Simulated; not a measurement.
# HfS2: the effect of functional

HfS2:

```
Hf S
1.0
     3.56536    0.00000    0.00000
    -1.78268    3.08770    0.00000
     0.00000    0.00000    5.93194
Hf S
1 2
Direct
  0.00000 0.00000 0.00000
  0.33333 0.66667 0.23605
  0.66667 0.33333 0.76395
```

The cell is a database's computed one.

The cell isn't the ideal one: volume scaled by 0.94.

Alike in all runs:

* Program: an electronic-structure code
* Task: single point
* Potentials or basis: all-electron LAPW, scalar-relativistic
* Cutoff: 246 eV (chosen from the basis error)
* Basis error allowed: 0.002 eV/atom
* k mesh: 8 × 8 × 5
* Occupations: fermi-dirac, width 0.05 eV
* Spin: no spin polarisation

| functional | gap on the mesh (eV) | pressure (GPa) | largest force (eV/Å) |
| --- | --- | --- | --- |
| LDA | 0.97 | 2.2 | 0.59 |
| PBEsol | 1.03 | 4.9 | 0.80 |
| r2SCAN | ? | ? | ? |

Q: What does the run with functional r2SCAN give?

A: gap on the mesh 1.44 eV; pressure 7.8 GPa; largest force 0.92 eV/Å.

Caveats: spin-orbit coupling is left out, which moves the levels of the heavy elements; an odd mesh through Γ misses points on the zone boundary, where band edges often lie; this functional lacks dispersion, which binds the layers, so the pressure and a relaxed spacing across them are unreliable (some runs).

Runs at the PBE level aren't shown here.

Wall times with 3 atoms in the input: PBEsol single point, 3.8 s; LDA single point, 3.9 s; r2SCAN single point, 4.9 s. They ran on 2 threads of AMD EPYC 9R45 (Zen 5). Launch command: `dft run input.yaml --threads 2 --pin off --max-ram 6144MiB --backend cpu --events-out ev --progress --plain --runs-dir out`. Each time covers all that its run computed. The hosts were shared with other jobs. The program was a development build.
